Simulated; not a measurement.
# YCo5 (P6/mmm): notebook

Runs on YCo5. Level: PBE. Tasks: single point.

Everything below comes from runs of the program. Logs are shortened: lines on timing, memory, paths and dates and some standing lists are left out, and cuts for length are marked.

### Step 1. The crystal as given

It takes space group P6/mmm (No. 191, hexagonal). The conventional cell has a = 4.942 Å, b = 4.942 Å, c = 3.976 Å, α = 90.00°, β = 90.00°, γ = 120.00°. Around Y (site symmetry 6/mmm) lie 18 Co at 2.85 to 3.17 Å. Around Co (site symmetry mmm) lie 8 Co at 2.45 to 2.47 Å. Co (site symmetry -6m2) is surrounded by 6 Co at 2.45 Å.

### Step 2. Single point, PBE, collinear spin, program default start

The input, input.yaml:

```yaml
crystal:
  lattice:
    - [4.942, 0.0, 0.0]
    - [-2.471, 4.2798975455, 0.0]
    - [0.0, 0.0, 3.976]
  atoms:
    - { symbol: "Y", position: [0.0, 0.0, 0.0] }
    - { symbol: Co, position: [0.0, 0.5, 0.5] }
    - { symbol: Co, position: [0.5, 0.5, 0.5] }
    - { symbol: Co, position: [0.5, 0.0, 0.5] }
    - { symbol: Co, position: [0.6666666667, 0.3333333333, 0.0] }
    - { symbol: Co, position: [0.3333333333, 0.6666666667, 0.0] }
hamiltonian:
  xc: pbe
  pseudopotentials: { kind: paw }
magnetization:
  spin_polarized: true
  initial_magnetization: 0.0
  spin_locking: { lock_magnetization: hard }
kpoints:
  mp_grid: { grid: [5, 5, 6] }
scf:
  occupations: { method: fermi_dirac, width: 0.05 }
  lower_state_search: "off"
output:
  forces: true
  stress: true
  eigenvalues: true
  write_density: true
  write_potential: true
  elf: true
  volumetric_format: npy
```

Potentials or basis: built-in PAW.

Started as:

```
> dft run input.yaml --threads 2 --pin off --max-ram 5632MiB --backend cpu --events-out ev --progress --plain --runs-dir out
```

Output:

```text
Warning: output.stress: scf.convergence.dr2_threshold = 1e-7 eV (the SCF's general default) is looser than the 6e-10 eV advised for a printed stress (1e-10 eV for each atom of the cell: 6). What an SCF threshold leaves in a stress goes as its square root, and in the free energy as the threshold itself, and one threshold admits the most on a small cell: of the crystals measured, under no hybrid functional and no lock of the moments, on runs that ended without the residual-converged pass, on stresses that held no estimate of that error, the worst erred by over 100 MPa in a component at 1e-7 eV an atom and by under 5 at 1e-10. Set scf.convergence.dr2_threshold to 6e-10 eV or tighter. The threshold is an SCF's pass mark: one that does not reach it within its budget of iterations ends unconverged, or closes short of it on a stop that the run arms, and scf.convergence.dr2_threshold's page says what that costs each kind of run
Warning: RAYON_NUM_THREADS=2 ignored (pool sized by the plan → 2); use --threads N
Engine: dft, aarch64-unknown-linux-gnu
Pseudopotentials: kind: paw
Pseudopotential: Y, paw, valence charge 11, recommended cutoff 420 eV (normal), Y.paw
Pseudopotential: Co, paw, valence charge 17, recommended cutoff 420 eV (normal), Co.paw
Functional definition: PBE
  parameter kappa = 0.804
  parameter beta = 0.06672455060314922
  exchange = pbe_x(kappa = kappa, mu = beta*pi^2/3)
  correlation = pbe_c(beta = beta)
Crystal: 6 atoms, lattice volume = 84.097 Å³
Basis set: ecut = 420 eV, 1675 PW (Γ), exchange–correlation on 72×72×54 points (8 copies of the dense FFT grid, shifted against one another)
Bands: 58, of which v1, the nominal top of the filled ones, is band 48 counted from 1 (47 counted from 0)
Symmetry: 24 space group operations
Space group: P6/mmm (ITA 191), of the structure as read, at distance tolerance 4.4e-5 Å
k-points: 20 of 150
Non-local potential: Y, projectors of the file, l = 0: 3, l = 1: 2, l = 2: 2, l = 3: 1
Non-local potential: Co, projectors of the file, l = 0: 3, l = 1: 2, l = 2: 3, l = 3: 1
PAW form: soft (Blöchl's): semilocal exchange-correlation on the pseudo side does not see the compensation charge
PAW one-centre angular grid: Y, 590 points (default); XC on 64 Gauss nodes
PAW one-centre angular grid: Co, 590 points (default); XC on 64 Gauss nodes
Initial density: superposition of atomic densities (chi_scale 0.1, normalization cell, long waves kept (reshape's long-wave potential 0.00 eV rms))
Initial wavefunctions: pseudopotential atomic-orbital guess
Functional: x = pbe(κ = 0.804, μ = 0.2195149727645171), c = pbe(β = 0.06672455060314922)
SCF iter   1: F=—  HF=-29479.931415 eV  |F-HF|=—  |Δ(HF+E_count)|=         —  Δρ=5.37e-2 (↑5.37e-2 ↓5.37e-2)  dr2=7.49e0  dr2_m=0.00e0  M=0.000 μB ∫|m|=0.000 μB  β_m=0.30  ethr=3.10e-3  ⟨swp⟩=4.7  Hψ=3361  notcnv=0  defer=1
preconditioner: auto → Kerker (q_TF=auto, 2.789 Å⁻¹)  [metal: Δε(μ)=0.033 eV  Ē_g=6.230 eV  σ=0.050 eV  W_gap=0.16  n_scr=26 (ndim 8)  ℏωp=29.8 eV  f_vac=0.000  D(μ)=13.64/eV (n_scr^D=228)]
spin=Collinear: Kerker preconditioning applied to the charge; magnetization (m = ρ↑ − ρ↓) channel mixes plain (no charge-response kernel on spin).
SCF iter   2: F=—  HF=-29480.978325 eV  |F-HF|=—  |Δ(HF+E_count)|=    1.05e0  Δρ=1.38e-1 (↑1.38e-1 ↓1.38e-1)  dr2=5.44e1  dr2_m=0.00e0  M=0.000 μB ∫|m|=0.000 μB  β_m=0.13  ethr=3.10e-3  ⟨swp⟩=2.1  Hψ=1955  notcnv=0  defer=21  recentre
SCF iter   3: F=—  HF=-29479.633637 eV  |F-HF|=—  |Δ(HF+E_count)|=    1.34e0  Δρ=3.22e-2 (↑3.22e-2 ↓3.22e-2)  dr2=2.81e0  dr2_m=0.00e0  M=0.000 μB ∫|m|=0.000 μB  β_m=0.14  ethr=3.10e-3  ⟨swp⟩=2.0  Hψ=1740  notcnv=0  defer=19
SCF iter   4: F=—  HF=-29479.436459 eV  |F-HF|=—  |Δ(HF+E_count)|=   1.97e-1  Δρ=1.14e-2 (↑1.14e-2 ↓1.14e-2)  dr2=4.36e-1  dr2_m=0.00e0  M=0.000 μB ∫|m|=0.000 μB  β_m=0.18  ethr=2.93e-3  ⟨swp⟩=1.9  Hψ=1380  notcnv=0  defer=17
SCF iter   5: F=—  HF=-29479.347236 eV  |F-HF|=—  |Δ(HF+E_count)|=   8.92e-2  Δρ=7.03e-3 (↑7.03e-3 ↓7.03e-3)  dr2=2.36e-1  dr2_m=0.00e0  M=0.000 μB ∫|m|=0.000 μB  β_m=0.38  ethr=4.54e-4  ⟨swp⟩=2.0  Hψ=1294  notcnv=0  defer=20
SCF iter   6: F=—  HF=-29479.304795 eV  |F-HF|=—  |Δ(HF+E_count)|=   4.24e-2  Δρ=3.12e-3 (↑3.12e-3 ↓3.12e-3)  dr2=6.92e-2  dr2_m=0.00e0  M=0.000 μB ∫|m|=0.000 μB  β_m=0.42  ethr=2.46e-4  ⟨swp⟩=2.0  Hψ=1766  notcnv=0  defer=20
SCF iter   7: F=—  HF=-29479.291420 eV  |F-HF|=—  |Δ(HF+E_count)|=   1.34e-2  Δρ=1.75e-3 (↑1.75e-3 ↓1.75e-3)  dr2=8.84e-3  dr2_m=0.00e0  M=0.000 μB ∫|m|=0.000 μB  β_m=0.55  ethr=7.21e-5  ⟨swp⟩=2.0  Hψ=1719  notcnv=0  defer=20
SCF iter   8: F=—  HF=-29479.290625 eV  |F-HF|=—  |Δ(HF+E_count)|=   7.95e-4  Δρ=1.20e-3 (↑1.20e-3 ↓1.20e-3)  dr2=2.53e-3  dr2_m=0.00e0  M=0.000 μB ∫|m|=0.000 μB  β_m=0.61  ethr=9.21e-6  ⟨swp⟩=2.0  Hψ=1740  notcnv=0  defer=20
SCF iter   9: F=—  HF=-29479.291200 eV  |F-HF|=—  |Δ(HF+E_count)|=   5.75e-4  Δρ=1.44e-3 (↑1.44e-3 ↓1.44e-3)  dr2=5.64e-3  dr2_m=0.00e0  M=0.000 μB ∫|m|=0.000 μB  β_m=0.71  ethr=2.63e-6  ⟨swp⟩=2.2  Hψ=1585  notcnv=0  defer=20
SCF iter  10: F=—  HF=-29479.290823 eV  |F-HF|=—  |Δ(HF+E_count)|=   3.77e-4  Δρ=3.49e-4 (↑3.49e-4 ↓3.49e-4)  dr2=2.55e-4  dr2_m=0.00e0  M=0.000 μB ∫|m|=0.000 μB  β_m=0.84  ethr=2.63e-6  ⟨swp⟩=2.0  Hψ=1530  notcnv=0  defer=20
SCF iter  11: F=—  HF=-29479.290845 eV  |F-HF|=—  |Δ(HF+E_count)|=   2.19e-5  Δρ=1.89e-4 (↑1.89e-4 ↓1.89e-4)  dr2=6.78e-5  dr2_m=0.00e0  M=0.000 μB ∫|m|=0.000 μB  β_m=0.81  ethr=2.66e-7  ⟨swp⟩=1.0  Hψ=1169  notcnv=0  defer=20
SCF iter  12: F=—  HF=-29479.290835 eV  |F-HF|=—  |Δ(HF+E_count)|=   9.50e-6  Δρ=1.50e-4 (↑1.50e-4 ↓1.50e-4)  dr2=6.98e-5  dr2_m=0.00e0  M=0.000 μB ∫|m|=0.000 μB  β_m=0.75  ethr=7.07e-8  ⟨swp⟩=2.0  Hψ=1500  notcnv=0  defer=20
SCF iter  13: F=—  HF=-29479.290833 eV  |F-HF|=—  |Δ(HF+E_count)|=   2.51e-6  Δρ=3.26e-5 (↑3.26e-5 ↓3.26e-5)  dr2=2.89e-6  dr2_m=0.00e0  M=0.000 μB ∫|m|=0.000 μB  β_m=0.86  ethr=7.07e-8  ⟨swp⟩=1.0  Hψ=1139  notcnv=0  defer=20
SCF iter  14: F=—  HF=-29479.290833 eV  |F-HF|=—  |Δ(HF+E_count)|=   1.82e-7  Δρ=2.89e-5 (↑2.89e-5 ↓2.89e-5)  dr2=2.31e-6  dr2_m=0.00e0  M=0.000 μB ∫|m|=0.000 μB  β_m=0.71  ethr=3.01e-9  ⟨swp⟩=1.0  Hψ=1139  notcnv=0  defer=20
SCF iter  15: F=—  HF=-29479.290833 eV  |F-HF|=—  |Δ(HF+E_count)|=   8.98e-8  Δρ=8.40e-6 (↑8.40e-6 ↓8.40e-6)  dr2=2.01e-7  dr2_m=0.00e0  M=0.000 μB ∫|m|=0.000 μB  β_m=0.80  ethr=2.41e-9  ⟨swp⟩=1.0  Hψ=1139  notcnv=0  defer=20
SCF iter  16: F=-29479.290833 eV  HF=-29479.290833 eV  |F-HF|=7.14e-8  |Δ(HF+E_count)|=   2.55e-9  Δρ=5.09e-6 (↑5.09e-6 ↓5.09e-6)  dr2=7.68e-8  dr2_m=0.00e0  M=0.000 μB ∫|m|=0.000 μB  ethr=1.04e-10  ⟨swp⟩=10.5  Hψ=6095  notcnv=0
SCF 1 converged in 16 iterations: F = -29479.290833 eV  dr2 = 7.68e-8
SCF converged after 16 iterations
Stability checked in part: among states of this total moment the steps that led to this state did not find it unstable. No probe was made; neither looks for a lower state of another moment (fixed_total_moment; see scf.lower_state_search)
Magnetization: 0.0000 μB (48.0000 up, 48.0000 down)
Absolute magnetization: 0.0000 μB (∫|ρ↑−ρ↓|)
Spin contamination: 0.0000 ħ² per cell (⟨S²⟩ above its minimum at these occupations)
Per-site moments (μB) at R_I (Å): [(0.0, 1.1769718250128705), (0.0, 1.009355077125256), (0.0, 1.0093550771252562), (0.0, 1.0093550771252562), (0.0, 1.009355077125256), (0.0, 1.0093550771252562)]
Free energy (F): -29479.290833 eV
Harris-Foulkes:  -29479.290833 eV  (|F-HF|=7.14e-8)
Internal energy: -29479.170313 eV  (E = F + TS)
E sigma→0 (E₀):  -29479.230573 eV
Entropy (-TS):   -0.120520 eV (-20.087 meV/atom)
Fermi energy:    15.291369 (↑ 15.291369, ↓ 15.291369) eV
--- Per-component energies (eV) ---
  E_band       = -1519.086663
  E_kinetic    = 2578.348014
  E_local      = -17844.312214  (includes V_loc(G=0)·N_el)
  E_nonlocal   = 2318.848256
  E_hartree    = 7576.554714
  E_xc         = -967.979966
  E_vxc        = -1224.379472  (∫ρ·V_xc dr)
  E_paw        = -10402.011123  (= ΣΔE_a)
  E_vpaw       = -2500.687710  (= ΣTr[D̂ρ^β])
  E_aug_tail   = 0.000461  (compensation charges beyond the density's cutoff)
  E_ewald      = -12738.618455
  E_smearing   = -0.120520  (= −TS)
  E_closure    = -0.000000  (closes the sum)
  Σ components = -29479.290833   (vs F -29479.290833, Δ=0.00e0)
--- Forces (eV/Å), atoms counted from 1 ---
  atom   1  Y      0.00000000    -0.00000000     0.00000000
  atom   2  Co     0.00000000     0.00000000     0.00000000
  atom   3  Co     0.00000000    -0.00000000     0.00000000
  atom   4  Co     0.00000000     0.00000000     0.00000000
  atom   5  Co     0.00000000    -0.00000000     0.00000000
  atom   6  Co     0.00000000     0.00000000     0.00000000
  max |Σ_I F_I| component: 2.31e-18 eV/Å
--- Stress (GPa, compression-positive) ---
       -8.250990       0.000000       0.000000
        0.000000      -8.250990       0.000000
        0.000000       0.000000     -11.177880
  P = ⅓ Tr σ = -9.2266 GPa (-92.266 kbar)
--- Band table (eV; the first three rows and the last of 40) ---
  k-point 0 ↑: bands = ["-79.4048", "-79.3703", "-79.3703", "-79.2237", "-79.2235", "-42.9359", "-42.8836", "-42.7441", "-42.7441", "-42.7108", "-42.7107", "-42.7107", "-42.5692", "-42.4803", "-42.4803", "-42.4343", "-42.4343", "-42.4068", "-42.3995", "-42.3995", "-26.4007", "-6.4622", "-6.4622", "-6.4109", "7.7775", "11.2132", "12.2314", "12.2314", "12.3984", "12.4434", "12.4434", "12.5001", "12.8566", "12.8566", "13.0120", "13.6943", "13.6943", "14.0561", "14.0561", "14.4751", "14.5210", "14.5210", "14.9202", "14.9202", "14.9684", "15.1996", "15.1996", "15.9935", "15.9935", "16.0499", "16.9987", "17.0056", "17.2114", "17.2114", "17.8765", "18.2103", "18.2103", "19.8115"]
  k-point 1 ↑: bands = ["-79.4037", "-79.3702", "-79.3702", "-79.2246", "-79.2237", "-42.9534", "-42.8629", "-42.7421", "-42.7421", "-42.7182", "-42.7182", "-42.6930", "-42.5904", "-42.4802", "-42.4802", "-42.4267", "-42.4267", "-42.4068", "-42.4016", "-42.4016", "-26.3992", "-6.4597", "-6.4597", "-6.4425", "8.0814", "11.2575", "11.9706", "12.1896", "12.1896", "12.4979", "12.5489", "12.5489", "12.9384", "12.9384", "13.7655", "13.8051", "13.8051", "13.8685", "13.8685", "14.3328", "14.7881", "14.7881", "14.9242", "14.9242", "14.9553", "15.2257", "15.2257", "15.6322", "15.6322", "15.7701", "16.0500", "16.9504", "17.0341", "17.0341", "17.6437", "17.6437", "18.5390", "20.8038"]
  k-point 2 ↑: bands = ["-79.4015", "-79.3702", "-79.3702", "-79.2268", "-79.2237", "-42.9827", "-42.8066", "-42.7382", "-42.7382", "-42.7321", "-42.7321", "-42.6632", "-42.6481", "-42.4800", "-42.4800", "-42.4127", "-42.4127", "-42.4068", "-42.4057", "-42.4057", "-26.3961", "-6.5051", "-6.4549", "-6.4549", "8.9359", "11.1280", "11.5211", "12.1009", "12.1009", "12.6324", "12.8113", "12.8113", "13.1792", "13.1792", "13.6930", "13.6930", "13.9258", "13.9258", "13.9759", "14.3486", "14.8035", "14.8883", "14.8883", "14.9292", "14.9872", "14.9872", "15.2078", "15.2078", "15.3816", "15.3816", "16.0502", "16.5356", "16.5356", "16.7381", "16.9916", "16.9916", "19.6068", "22.4746"]
  k-point 19 ↓: bands = ["-79.3884", "-79.3822", "-79.3702", "-79.2262", "-79.2254", "-42.9065", "-42.8560", "-42.7389", "-42.7384", "-42.7384", "-42.7216", "-42.6658", "-42.6597", "-42.4952", "-42.4588", "-42.4388", "-42.4087", "-42.4077", "-42.4070", "-42.4054", "-26.3933", "-6.5290", "-6.4687", "-6.4577", "10.9675", "11.4843", "11.6156", "11.7232", "12.2115", "12.3159", "12.8878", "12.9853", "13.0751", "13.1761", "13.1972", "13.6211", "13.6609", "13.7298", "13.7994", "14.0571", "14.0630", "14.0883", "14.5267", "14.9067", "14.9240", "15.0566", "15.0998", "15.1910", "15.3146", "15.4815", "15.8044", "16.0629", "16.2550", "17.1034", "17.4012", "19.0046", "19.4034", "19.6819"]
```

Run time: 7.5 s. Hardware: 2 threads of Arm Neoverse V1, shared host; peak memory 0.46 GiB.

What came out:

```yaml
Free_energy: -29479.2908 eV
Pressure: -9.2 GPa
Net_moment: 0.00 μB per cell
Absolute_moment: 0.00 μB per cell
```

Caveat: the total moment is fixed, so each spin has its own Fermi level; the thresholds are loose for stress.

### Step 3. Single point, PBE, collinear spin, ferromagnetic start

The input, input.yaml:

```yaml
crystal:
  lattice:
    - [4.942, 0.0, 0.0]
    - [-2.471, 4.2798975455, 0.0]
    - [0.0, 0.0, 3.976]
  atoms:
    - { symbol: "Y", position: [0.0, 0.0, 0.0] }
    - { symbol: Co, position: [0.0, 0.5, 0.5], spin: 0.5 }
    - { symbol: Co, position: [0.5, 0.5, 0.5], spin: 0.5 }
    - { symbol: Co, position: [0.5, 0.0, 0.5], spin: 0.5 }
    - { symbol: Co, position: [0.6666666667, 0.3333333333, 0.0], spin: 0.5 }
    - { symbol: Co, position: [0.3333333333, 0.6666666667, 0.0], spin: 0.5 }
hamiltonian:
  xc: pbe
  pseudopotentials: { kind: paw }
magnetization:
  spin_polarized: true
  initial_magnetization: 2.5
  spin_locking: { lock_magnetization: hard }
kpoints:
  mp_grid: { grid: [5, 5, 6] }
scf:
  occupations: { method: fermi_dirac, width: 0.05 }
  lower_state_search: "off"
output:
  forces: true
  stress: true
  eigenvalues: true
  write_density: true
  write_potential: true
  elf: true
  volumetric_format: npy
```

Potentials or basis: built-in PAW.

Started as:

```
> dft run input.yaml --threads 2 --pin off --max-ram 5632MiB --backend cpu --events-out ev --progress --plain --runs-dir out
```

Output:

```text
Warning: output.stress: scf.convergence.dr2_threshold = 1e-7 eV (the SCF's general default) is looser than the 6e-10 eV advised for a printed stress (1e-10 eV for each atom of the cell: 6). What an SCF threshold leaves in a stress goes as its square root, and in the free energy as the threshold itself, and one threshold admits the most on a small cell: of the crystals measured, under no hybrid functional and no lock of the moments, on runs that ended without the residual-converged pass, on stresses that held no estimate of that error, the worst erred by over 100 MPa in a component at 1e-7 eV an atom and by under 5 at 1e-10. Set scf.convergence.dr2_threshold to 6e-10 eV or tighter. The threshold is an SCF's pass mark: one that does not reach it within its budget of iterations ends unconverged, or closes short of it on a stop that the run arms, and scf.convergence.dr2_threshold's page says what that costs each kind of run
[... 95 lines left out ...]
  k-point 19 ↓: bands = ["-79.1430", "-79.1367", "-79.1246", "-78.7822", "-78.7813", "-42.6821", "-42.6305", "-42.5251", "-42.4471", "-42.4454", "-42.4426", "-42.2625", "-42.2330", "-42.2309", "-42.2182", "-42.2040", "-41.9973", "-41.9935", "-41.9906", "-41.9861", "-26.4016", "-6.5349", "-6.4920", "-6.4809", "11.0052", "11.5449", "11.6853", "11.7659", "12.3867", "12.4791", "13.0780", "13.2050", "13.2526", "13.4036", "13.4161", "13.8247", "13.8580", "13.9370", "13.9406", "14.1730", "14.2440", "14.2782", "14.7008", "15.0746", "15.2568", "15.4201", "15.4539", "15.5308", "15.5595", "15.7858", "16.0881", "16.2971", "16.4740", "17.2246", "17.5746", "19.0455", "19.4426", "19.7088", "20.5084", "20.8940"]
```

v_z.tsv:

```text
# z_ang	v_es[eV]	v_tot_up[eV]	v_tot_dn[eV]
# format = dft-planar-average/11
# xc	pbe
# density_cutoff_ev	1680
# datasets	Y=:simpson_from_first_knot:soft	Co=:simpson_from_first_knot:soft
# lattice	4.942000000	0.000000000	0.000000000
# lattice	-2.471000000	4.279897546	0.000000000
# lattice	0.000000000	0.000000000	3.976000000
# sites	6
# site	39	0.000000000	0.000000000	0.000000000
# site	27	-1.235500000	2.139948773	1.988000000
# site	27	1.235500000	2.139948773	1.988000000
# site	27	2.471000000	0.000000000	1.988000000
# site	27	2.471000000	1.426632515	0.000000000
# site	27	-0.000000000	2.853265030	0.000000000
0.000000	-1.660143e0	-1.616363e1	-1.606231e1
0.147259	-9.988943e-1	-1.524832e1	-1.515752e1
0.294519	9.295627e-1	-1.262151e1	-1.256057e1
0.441778	3.902547e0	-8.694696e0	-8.683562e0
0.589037	7.450383e0	-4.161594e0	-4.219849e0
0.736296	1.081967e1	3.935253e-2	-9.680748e-2
[... 19 lines left out ...]
3.681481	9.295627e-1	-1.262151e1	-1.256057e1
3.828741	-9.988943e-1	-1.524832e1	-1.515752e1
```

Wall time 16 s (2 threads of Arm Neoverse V1, shared host); peak memory 0.47 GiB.

Results:

- Free energy: -29479.4784 eV
- Pressure: -8.1 GPa
- Net moment: 2.50 μB per cell
- Absolute moment: 3.19 μB per cell
- Site moments: Y -0.07; Co +0.29, +0.97 μB

Caveat: the total moment is fixed, so each spin has its own Fermi level; the thresholds are loose for stress.

[end of part 1 of 2]
